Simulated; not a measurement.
# LiC: a line through a two-coordinate scan

How does the energy of LiC (Immm, No. 71; 4 atoms in the cell) vary with volume per atom at fixed shape, at shift of Li1 along [0 0 1] = −0.075 Å?

Method: DFT PBE, scalar-relativistic, plane waves, PAW.

41 further runs of the same task are left out: 41 set aside as unsound or not needed.

## Step 1: Starting point

The structure is orthorhombic, space group Immm (No. 71). Conventional cell: a = 3.631 Å, b = 4.830 Å, c = 5.372 Å, α = 90.00°, β = 90.00°, γ = 90.00°. Around Li (site symmetry mm2) lie 6 C at 2.20 to 2.38 Å. C (site symmetry m2m) has 1 C at 1.26 Å as nearest neighbours.

Structure file:

```
Li C
1.0
    -1.81541    2.41519    2.68594
     1.81541   -2.41519    2.68594
     1.81541    2.41519   -2.68594
Li C
2 2
Cartesian
  0.0000 2.4152 1.2788
  1.8154 0.0000 1.4071
  0.0000 0.6289 0.0000
  0.0000 4.2015 0.0000
```

This cell was relaxed beforehand with the same method: volume 11.78 Å³/atom, gap on the mesh 3.31 eV.

## Step 2: The scan

Atoms count from 1 in the order of the input.

The energy is mapped over a free internal coordinate and the cell.

First coordinate, shift of Li1 along [0 0 1], its symmetry partners moved as symmetry demands (measured in the relaxed cell): 9 values from −0.150 Å. Second coordinate, volume per atom at fixed shape: 9 values from 10.835 to 12.719 Å³.

Nothing else is relaxed (all other coordinates fixed). Energies count from the relaxed crystal. Points are written as (first, second).

## Step 3: The run at (−0.075 Å, 10.835 Å³)

input.yaml

```yaml
crystal:
  lattice:
    - [-1.765654277, 2.3489885535, 2.612319613]
    - [1.765654277, -2.3489885535, 2.612319613]
    - [1.765654277, 2.3489885535, -2.612319613]
  atoms:
    - { symbol: Li, position: [0.7240961058, 0.2240961058, 0.5] }
    - { symbol: Li, position: [0.2759038942, 0.7759038942, 0.5] }
    - { symbol: C, position: [0.1301893309, 0.0, 0.1301893309] }
    - { symbol: C, position: [0.8698106691, 0.0, 0.8698106691] }
basis:
  ecutwfc: 520.0
kpoints:
  mp_grid: { grid: [8, 8, 8] }
hamiltonian:
  xc: pbe
scf:
  occupations: { method: gaussian, width: 0.05 }
output:
  forces: true
  stress: true
  eigenvalues: true
```

Run with:

```console
$ dft run input.yaml --threads 1 --pin off --max-ram 2048MiB --backend cpu --events-out ev --progress --plain --runs-dir out
```

Log (excerpt; [...] marks lines left out):

```text
Warning: RAYON_NUM_THREADS=1 ignored (pool sized by the plan → 1); use --threads N
[...]
Pseudopotentials: kind: paw
Pseudopotential: Li, paw, valence charge 3, recommended cutoff 420 eV (normal), Li.paw
Pseudopotential: C, paw, valence charge 4, recommended cutoff 420 eV (normal), C.paw
Functional definition: PBE
[...]
Crystal: 4 atoms, lattice volume = 43.338 Å³
Basis set: ecut = 520 eV, 1167 PW (Γ), exchange–correlation on 60×60×60 points (8 copies of the dense FFT grid, shifted against one another)
Bands: 11, of which v1, the nominal top of the filled ones, is band 7 counted from 1 (6 counted from 0)
Symmetry: 8 space group operations
Space group: Immm (ITA 71), of the structure as read, at distance tolerance 3.5e-5 Å
k-points: 95 of 512
[...]
SCF iter   1: F=—  HF=-911.137710 eV  |F-HF|=—  |Δ(HF+E_count)|=         —  Δρ=1.64e-3  dr2=4.41e-4  ethr=1.77e-3  ⟨swp⟩=5.2  Hψ=5776  notcnv=0
[...]
SCF iter   6: F=-911.142024 eV  HF=-911.142024 eV  |F-HF|=3.36e-10  |Δ(HF+E_count)|=   1.46e-8  Δρ=7.31e-7  dr2=9.94e-11  ethr=7.72e-11  ⟨swp⟩=2.4  Hψ=3646  notcnv=0
[...]
SCF converged after 6 iterations
Free energy (F): -911.142024 eV
[...]
E sigma→0 (E₀):  -911.142024 eV
Fermi energy:    3.174772 eV
[...]
--- Forces (eV/Å), atoms counted from 1 ---
  atom   1  Li     0.00000000     0.00000000     0.50122747
  atom   2  Li     0.00000000     0.00000000    -0.50122747
  atom   3  C      0.00000000     2.47903676     0.00000000
  atom   4  C      0.00000000    -2.47903676     0.00000000
[...]
--- Stress (GPa, compression-positive) ---
        2.129192       0.000000       0.000000
        0.000000      17.838222       0.000000
        0.000000       0.000000       4.408913
  P = ⅓ Tr σ = 8.1254 GPa (81.254 kbar)
--- Band table (eV; the first three rows and the last of 95) ---
  k-point 0: bands = ["-41.4612", "-41.3864", "-10.8432", "-0.5771", "-0.4151", "1.1135", "1.3439", "4.9099", "8.3639", "9.5264", "11.9804"]
[...]
```

It took 3.6 s on 1 thread of Arm Neoverse V1, shared host; peak memory 0.33 GiB.

That is 30.6 meV/atom from the zero.

## Step 4: Point (−0.075 Å, 11.070 Å³)

Changes to input.yaml since step 3:

```diff
@@ -2,5 +2,5 @@
   lattice:
-    - [-1.765654277, 2.3489885535, 2.612319613]
-    - [1.765654277, -2.3489885535, 2.612319613]
-    - [1.765654277, 2.3489885535, -2.612319613]
+    - [-1.7783554, 2.3658858549, 2.6311111698]
+    - [1.7783554, -2.3658858549, 2.6311111698]
+    - [1.7783554, 2.3658858549, -2.6311111698]
   atoms:
@@ -22 +22,5 @@
   eigenvalues: true
+  write_density: true
+  write_potential: true
+  elf: true
+  volumetric_format: npy
```

Run with:

```console
$ dft run input.yaml --threads 1 --pin off --max-ram 2048MiB --backend cpu --events-out ev --progress --plain --runs-dir out
```

Log (excerpt; [...] marks lines left out):

```text
[...]
SCF converged after 6 iterations
Free energy (F): -911.183071 eV
[...]
E sigma→0 (E₀):  -911.183071 eV
Fermi energy:    3.041571 eV
[...]
--- Forces (eV/Å), atoms counted from 1 ---
  atom   1  Li     0.00000000     0.00000000     0.47439453
  atom   2  Li     0.00000000     0.00000000    -0.47439453
  atom   3  C      0.00000000     1.76797068     0.00000000
  atom   4  C      0.00000000    -1.76797068     0.00000000
[...]
--- Stress (GPa, compression-positive) ---
        1.395058       0.000000       0.000000
        0.000000      12.855049       0.000000
        0.000000       0.000000       3.368202
  P = ⅓ Tr σ = 5.8728 GPa (58.728 kbar)
--- Band table (eV; the first three rows and the last of 95) ---
  k-point 0: bands = ["-41.6447", "-41.5753", "-10.8983", "-0.7554", "-0.5144", "1.0107", "1.2358", "4.7721", "8.1511", "9.2886", "11.7152"]
[...]
```

Run time: 4.8 s. Hardware: 1 thread of Arm Neoverse V1, shared host; peak memory 0.34 GiB.

Axes a, b and c in the maps are those of this run's conventional cell (a, b, c = 3.557, 4.732, 5.262 Å).

Density in a lattice plane of the grid's cell (edges 4.73 and 5.26 Å, at 0.000 of the third edge), which holds Li and C.

Values in e/Å³, 12 rows by 10 columns:
```
1.58 1.40 1.22 0.52 0.18 0.17 0.18 0.52 1.22 1.39
0.44 0.44 0.38 0.21 0.78 4.55 0.77 0.21 0.38 0.44
0.11 0.11 0.10 0.08 1.33 7.20 1.34 0.08 0.10 0.11
0.03 0.04 0.04 0.04 0.13 0.74 0.12 0.04 0.04 0.04
0.02 0.02 0.03 0.04 0.05 0.06 0.05 0.04 0.03 0.02
0.01 0.02 0.03 0.04 0.05 0.06 0.05 0.04 0.03 0.02
0.02 0.02 0.03 0.04 0.05 0.06 0.05 0.04 0.03 0.02
0.03 0.04 0.04 0.04 0.12 0.74 0.13 0.04 0.04 0.04
0.11 0.11 0.10 0.08 1.34 7.20 1.33 0.08 0.10 0.11
0.44 0.44 0.38 0.21 0.77 4.55 0.78 0.21 0.38 0.44
1.58 1.39 1.22 0.52 0.18 0.17 0.18 0.52 1.22 1.40
2.89 2.14 2.01 0.77 0.20 0.09 0.20 0.77 2.01 2.14
```
Columns run along the first of these edges and rows up along the second, over one cell in 10 and 12 even steps from the bottom left corner. Atoms in the plane (fractional): Li at (0.50, 0.22), Li at (0.50, 0.78), C at (0.13, 0.00), C at (0.87, 0.00).

ELF in the same plane.

Ten even steps from ' ' (0.01) to '@' (0.98):
```
%%##--::++%%@@@@%%==..  ..==%%@@@@%%++::--##
%%##**++##%%@@%%==..  ..  ..==%%@@%%##++**##
####**####%%%%==....++%%++..  ==%%%%####**##
************==..  ++@@@@@@++  ..==**********
==========--..    **@@@@@@**    ..--========
::::......        ::**%%**::        ......::
                                            
                                            
                                            
                                            
                                            
                                            
                                            
::::......        ::**%%**::        ......::
==========--..    **@@@@@@**    ..--========
************==..  ++@@@@@@++  ..==**********
####**####%%%%==  ..++%%++....==%%%%####**##
%%##**++##%%@@%%==..  ..  ..==%%@@%%##++**##
%%##--::++%%@@@@%%==..  ..==%%@@@@%%++::--##
@@##::  ==%%@@@@@@**::  ::**@@@@@@%%==  ::##
```
Columns run along the first of these edges and rows up along the second, over one cell in 22 and 20 even steps from the bottom left corner. Atoms in the plane (fractional): Li at (0.50, 0.22), Li at (0.50, 0.78), C at (0.13, 0.00), C at (0.87, 0.00).

Both are smooth fields of the valence electrons: close to the nuclei they are not physical.

Outside the cores ELF peaks at 0.98 beside C, off the lines to its neighbours, 0.8 Å from C; 0.89 on the C–C line, 0.6 Å from C.

That is 20.4 meV/atom from the zero.

## Step 5: Grid point (−0.075 Å, 11.306 Å³)

Changes to input.yaml since step 4:

```diff
@@ -2,5 +2,5 @@
   lattice:
-    - [-1.7783554, 2.3658858549, 2.6311111698]
-    - [1.7783554, -2.3658858549, 2.6311111698]
-    - [1.7783554, 2.3658858549, -2.6311111698]
+    - [-1.7908776447, 2.3825451805, 2.6496380728]
+    - [1.7908776447, -2.3825451805, 2.6496380728]
+    - [1.7908776447, 2.3825451805, -2.6496380728]
   atoms:
@@ -22,5 +22 @@
   eigenvalues: true
-  write_density: true
-  write_potential: true
-  elf: true
-  volumetric_format: npy
```

Run with:

```console
$ dft run input.yaml --threads 1 --pin off --max-ram 2048MiB --backend cpu --events-out ev --progress --plain --runs-dir out
```

Log (excerpt; [...] marks lines left out):

```text
Warning: RAYON_NUM_THREADS=1 ignored (pool sized by the plan → 1); use --threads N
[...]
[... 4 set-up lines as earlier in the session ...]
[...]
Crystal: 4 atoms, lattice volume = 45.222 Å³
Basis set: ecut = 520 eV, 1223 PW (Γ), exchange–correlation on 60×60×60 points (8 copies of the dense FFT grid, shifted against one another)
Bands: 11, of which v1, the nominal top of the filled ones, is band 7 counted from 1 (6 counted from 0)
[... 1 set-up line as earlier in the session ...]
Space group: Immm (ITA 71), of the structure as read, at distance tolerance 3.6e-5 Å
k-points: 95 of 512
[...]
SCF iter   1: F=—  HF=-911.207446 eV  |F-HF|=—  |Δ(HF+E_count)|=         —  Δρ=1.49e-3  dr2=3.86e-4  ethr=1.77e-3  ⟨swp⟩=5.1  Hψ=5740  notcnv=0
[...]
SCF iter   6: F=-911.211472 eV  HF=-911.211472 eV  |F-HF|=3.48e-10  |Δ(HF+E_count)|=   1.76e-8  Δρ=8.02e-7  dr2=1.37e-10  ethr=9.41e-11  ⟨swp⟩=2.7  Hψ=3729  notcnv=0
[...]
SCF converged after 6 iterations
Free energy (F): -911.211472 eV
[...]
E sigma→0 (E₀):  -911.211472 eV
Fermi energy:    2.913793 eV
[...]
--- Forces (eV/Å), atoms counted from 1 ---
  atom   1  Li    -0.00000000     0.00000000     0.44964237
  atom   2  Li     0.00000000    -0.00000000    -0.44964237
  atom   3  C     -0.00000000     1.10140768     0.00000000
  atom   4  C      0.00000000    -1.10140768    -0.00000000
[...]
--- Stress (GPa, compression-positive) ---
        0.727744       0.000000       0.000000
        0.000000       8.310470      -0.000000
        0.000000      -0.000000       2.422568
  P = ⅓ Tr σ = 3.8203 GPa (38.203 kbar)
--- Band table (eV; the first three rows and the last of 95) ---
  k-point 0: bands = ["-41.8229", "-41.7585", "-10.9492", "-0.9267", "-0.6087", "0.9125", "1.1325", "4.6395", "7.9465", "9.0591", "11.4605"]
[...]
```

It took 4.1 s on 1 thread of Arm Neoverse V1, shared host; peak memory 0.34 GiB.

Energy on the map's scale: 13.3 meV/atom.

## Step 6: Changed: ecutwfc 33.1 Ry, preconditioner local_kerker, chi_scale 0.0

Changes to input.yaml since step 5:

```diff
@@ -11,3 +11,3 @@
 basis:
-  ecutwfc: 520.0
+  ecutwfc: "33.1 Ry"
 kpoints:
@@ -18,5 +18,7 @@
   occupations: { method: gaussian, width: 0.05 }
+  mixing: { preconditioner: local_kerker }
+  initial_density: { chi_scale: 0.0 }
 output:
   forces: true
+  eigenvalues: true
   stress: true
-  eigenvalues: true
```

Run with:

```console
$ dft run input.yaml --threads 1 --pin off --max-ram 2048MiB --backend cpu --events-out ev --progress --plain --runs-dir out
```

Log (excerpt; [...] marks lines left out):

```text
Warning: RAYON_NUM_THREADS=1 ignored (pool sized by the plan → 1); use --threads N
[...]
[... 4 set-up lines as earlier in the session ...]
[...]
Crystal: 4 atoms, lattice volume = 45.222 Å³
Basis set: ecut = 450.3484423711014 eV, 975 PW (Γ), exchange–correlation on 60×60×60 points (8 copies of the dense FFT grid, shifted against one another)
Bands: 11, of which v1, the nominal top of the filled ones, is band 7 counted from 1 (6 counted from 0)
[... 2 set-up lines as earlier in the session ...]
k-points: 95 of 512
[...]
SCF iter   1: F=—  HF=-913.714036 eV  |F-HF|=—  |Δ(HF+E_count)|=         —  Δρ=1.13e-1  dr2=7.02e0  ethr=3.10e-3  ⟨swp⟩=5.4  Hψ=5903  notcnv=0
[...]
SCF iter   7: F=-911.209892 eV  HF=-911.209892 eV  |F-HF|=3.07e-9  |Δ(HF+E_count)|=   3.09e-7  Δρ=4.65e-6  dr2=9.01e-9  ethr=7.14e-10  ⟨swp⟩=6.7  Hψ=5662  notcnv=0
[...]
SCF converged after 7 iterations
Free energy (F): -911.209892 eV
[...]
E sigma→0 (E₀):  -911.209892 eV
Fermi energy:    2.913860 eV
[...]
--- Forces (eV/Å), atoms counted from 1 ---
  atom   1  Li    -0.00000000     0.00000000     0.44973615
  atom   2  Li     0.00000000    -0.00000000    -0.44973615
  atom   3  C     -0.00000000     1.10342234     0.00000000
  atom   4  C      0.00000000    -1.10342234    -0.00000000
[...]
--- Stress (GPa, compression-positive) ---
        0.725081       0.000000       0.000000
        0.000000       8.317315      -0.000000
        0.000000      -0.000000       2.419291
  P = ⅓ Tr σ = 3.8206 GPa (38.206 kbar)
--- Band table (eV; the first three rows and the last of 95) ---
  k-point 0: bands = ["-41.8227", "-41.7583", "-10.9497", "-0.9268", "-0.6087", "0.9125", "1.1325", "4.6396", "7.9468", "9.0590", "11.4605"]
[...]
```

Wall time 3.7 s (1 thread of Arm Neoverse V1, shared host); peak memory 0.31 GiB.

```
    run     ending  energy change  pressure (GPa)  gap (eV)  force (eV/Å)  cycles   time
 step 5  converged              0             3.8      3.45          1.10       6  4.1 s
variant  converged  +0.4 meV/atom             3.8      3.45          1.10       7  3.7 s
```

Changing the cutoff, mixing and start hardly moves the energy: +0.4 meV/atom.

## Step 7: Point (−0.075 Å, 11.541 Å³)

Changes to input.yaml since step 5:

```diff
@@ -2,5 +2,5 @@
   lattice:
-    - [-1.7908776447, 2.3825451805, 2.6496380728]
-    - [1.7908776447, -2.3825451805, 2.6496380728]
-    - [1.7908776447, 2.3825451805, -2.6496380728]
+    - [-1.8032323874, 2.398981665, 2.6679171532]
+    - [1.8032323874, -2.398981665, 2.6679171532]
+    - [1.8032323874, 2.398981665, -2.6679171532]
   atoms:
```

Run with:

```console
$ dft run input.yaml --threads 1 --pin off --max-ram 2048MiB --backend cpu --events-out ev --progress --plain --runs-dir out
```

Log (excerpt; [...] marks lines left out):

```text
[...]
SCF converged after 6 iterations
Free energy (F): -911.228352 eV
[...]
E sigma→0 (E₀):  -911.228352 eV
Fermi energy:    2.791078 eV
[...]
--- Forces (eV/Å), atoms counted from 1 ---
  atom   1  Li     0.00000000     0.00000000     0.42680132
  atom   2  Li     0.00000000     0.00000000    -0.42680132
  atom   3  C      0.00000000     0.47599122     0.00000000
  atom   4  C      0.00000000    -0.47599122     0.00000000
[...]
--- Stress (GPa, compression-positive) ---
        0.120377       0.000000       0.000000
        0.000000       4.162522       0.000000
        0.000000       0.000000       1.562503
  P = ⅓ Tr σ = 1.9485 GPa (19.485 kbar)
--- Band table (eV; the first three rows and the last of 95) ---
  k-point 0: bands = ["-41.9961", "-41.9362", "-10.9964", "-1.0915", "-0.6984", "0.8187", "1.0339", "4.5118", "7.7494", "8.8373", "11.2156"]
[...]
```

Wall time 3.7 s (1 thread of Arm Neoverse V1, shared host); peak memory 0.34 GiB.

That is 9.0 meV/atom from the zero.

## Step 8: The run at (−0.075 Å, 11.777 Å³)

Changes to input.yaml since step 7:

```diff
@@ -2,5 +2,5 @@
   lattice:
-    - [-1.8032323874, 2.398981665, 2.6679171532]
-    - [1.8032323874, -2.398981665, 2.6679171532]
-    - [1.8032323874, 2.398981665, -2.6679171532]
+    - [-1.815414403, 2.4151883571, 2.6859406807]
+    - [1.815414403, -2.4151883571, 2.6859406807]
+    - [1.815414403, 2.4151883571, -2.6859406807]
   atoms:
```

Run with:

```console
$ dft run input.yaml --threads 1 --pin off --max-ram 2048MiB --backend cpu --events-out ev --progress --plain --runs-dir out
```

Log (excerpt; [...] marks lines left out):

```text
[...]
SCF converged after 6 iterations
Free energy (F): -911.234714 eV
[...]
E sigma→0 (E₀):  -911.234714 eV
Fermi energy:    2.673234 eV
[...]
--- Forces (eV/Å), atoms counted from 1 ---
  atom   1  Li     0.00000000     0.00000000     0.40573625
  atom   2  Li     0.00000000     0.00000000    -0.40573625
  atom   3  C      0.00000000    -0.11058447     0.00000000
  atom   4  C      0.00000000     0.11058447     0.00000000
[...]
--- Stress (GPa, compression-positive) ---
       -0.432317       0.000000       0.000000
        0.000000       0.378511       0.000000
        0.000000       0.000000       0.780436
  P = ⅓ Tr σ = 0.2422 GPa (2.422 kbar)
--- Band table (eV; the first three rows and the last of 95) ---
  k-point 0: bands = ["-42.1643", "-42.1086", "-11.0399", "-1.2501", "-0.7837", "0.7292", "0.9397", "4.3888", "7.5598", "8.6229", "10.9801"]
[...]
```

Wall time 3.9 s (1 thread of Arm Neoverse V1, shared host); peak memory 0.34 GiB.

Energy on the map's scale: 7.5 meV/atom.

## Step 9: Changing settings: same input

Changes to input.yaml since step 8:

```diff
@@ -20,3 +20,3 @@
   forces: true
+  eigenvalues: true
   stress: true
-  eigenvalues: true
```

Run with:

```console
$ dft run input.yaml --threads 1 --pin off --max-ram 2048MiB --backend cpu --events-out ev --progress --plain --runs-dir out
```

Log (excerpt; [...] marks lines left out):

```text
Warning: RAYON_NUM_THREADS=1 ignored (pool sized by the plan → 1); use --threads N
[...]
[... 4 set-up lines as earlier in the session ...]
[...]
Crystal: 4 atoms, lattice volume = 47.107 Å³
Basis set: ecut = 520 eV, 1271 PW (Γ), exchange–correlation on 64×64×64 points (8 copies of the dense FFT grid, shifted against one another)
Bands: 11, of which v1, the nominal top of the filled ones, is band 7 counted from 1 (6 counted from 0)
[... 2 set-up lines as earlier in the session ...]
k-points: 95 of 512
[...]
SCF iter   1: F=—  HF=-911.230955 eV  |F-HF|=—  |Δ(HF+E_count)|=         —  Δρ=1.40e-3  dr2=3.57e-4  ethr=1.77e-3  ⟨swp⟩=5.0  Hψ=5717  notcnv=0
[...]
SCF iter   6: F=-911.234714 eV  HF=-911.234714 eV  |F-HF|=4.47e-10  |Δ(HF+E_count)|=   1.90e-8  Δρ=7.65e-7  dr2=1.38e-10  ethr=1.30e-10  ⟨swp⟩=2.9  Hψ=3758  notcnv=0
[...]
SCF converged after 6 iterations
Free energy (F): -911.234714 eV
[...]
E sigma→0 (E₀):  -911.234714 eV
Fermi energy:    2.673234 eV
[...]
--- Forces (eV/Å), atoms counted from 1 ---
  atom   1  Li     0.00000000     0.00000000     0.40573625
  atom   2  Li     0.00000000     0.00000000    -0.40573625
  atom   3  C      0.00000000    -0.11058447     0.00000000
  atom   4  C      0.00000000     0.11058447     0.00000000
[...]
--- Stress (GPa, compression-positive) ---
       -0.432317       0.000000       0.000000
        0.000000       0.378511       0.000000
        0.000000       0.000000       0.780436
  P = ⅓ Tr σ = 0.2422 GPa (2.422 kbar)
--- Band table (eV; the first three rows and the last of 95) ---
  k-point 0: bands = ["-42.1643", "-42.1086", "-11.0399", "-1.2501", "-0.7837", "0.7292", "0.9397", "4.3888", "7.5598", "8.6229", "10.9801"]
[...]
```

Wall time 3.9 s (1 thread of Arm Neoverse V1, shared host); peak memory 0.34 GiB.

```
    run     ending  energy change  pressure (GPa)  gap (eV)  force (eV/Å)  cycles   time
 step 8  converged              0             0.2      3.43          0.41       6  3.9 s
variant  converged   0.0 meV/atom             0.2      3.43          0.41       6  3.9 s
```

Energy and cycle count are those of the reference, so the change (incidental keys) left the result and the number of cycles as they were.

## Step 10: Grid point (−0.075 Å, 12.012 Å³)

Changes to input.yaml since step 8:

```diff
@@ -2,5 +2,5 @@
   lattice:
-    - [-1.815414403, 2.4151883571, 2.6859406807]
-    - [1.815414403, -2.4151883571, 2.6859406807]
-    - [1.815414403, 2.4151883571, -2.6859406807]
+    - [-1.8274362188, 2.4311819229, 2.7037271895]
+    - [1.8274362188, -2.4311819229, 2.7037271895]
+    - [1.8274362188, 2.4311819229, -2.7037271895]
   atoms:
```

Run with:

```console
$ dft run input.yaml --threads 1 --pin off --max-ram 2048MiB --backend cpu --events-out ev --progress --plain --runs-dir out
```

Log (excerpt; [...] marks lines left out):

```text
[...]
SCF converged after 6 iterations
Free energy (F): -911.231490 eV
[...]
E sigma→0 (E₀):  -911.231490 eV
Fermi energy:    2.560179 eV
[...]
--- Forces (eV/Å), atoms counted from 1 ---
  atom   1  Li    -0.00000000     0.00000000     0.38629407
  atom   2  Li     0.00000000    -0.00000000    -0.38629407
  atom   3  C     -0.00000000    -0.66134498     0.00000000
  atom   4  C      0.00000000     0.66134498     0.00000000
[...]
--- Stress (GPa, compression-positive) ---
       -0.935763       0.000000       0.000000
        0.000000      -3.076960      -0.000000
        0.000000      -0.000000       0.068426
  P = ⅓ Tr σ = -1.3148 GPa (-13.148 kbar)
--- Band table (eV; the first three rows and the last of 95) ---
  k-point 0: bands = ["-42.3279", "-42.2761", "-11.0802", "-1.4028", "-0.8650", "0.6435", "0.8496", "4.2702", "7.3769", "8.4155", "10.7535"]
[...]
```

It took 3.9 s on 1 thread of Arm Neoverse V1, shared host; peak memory 0.34 GiB.

On the map this point reads 8.3 meV/atom.

(Continued in part 2 of 2.)
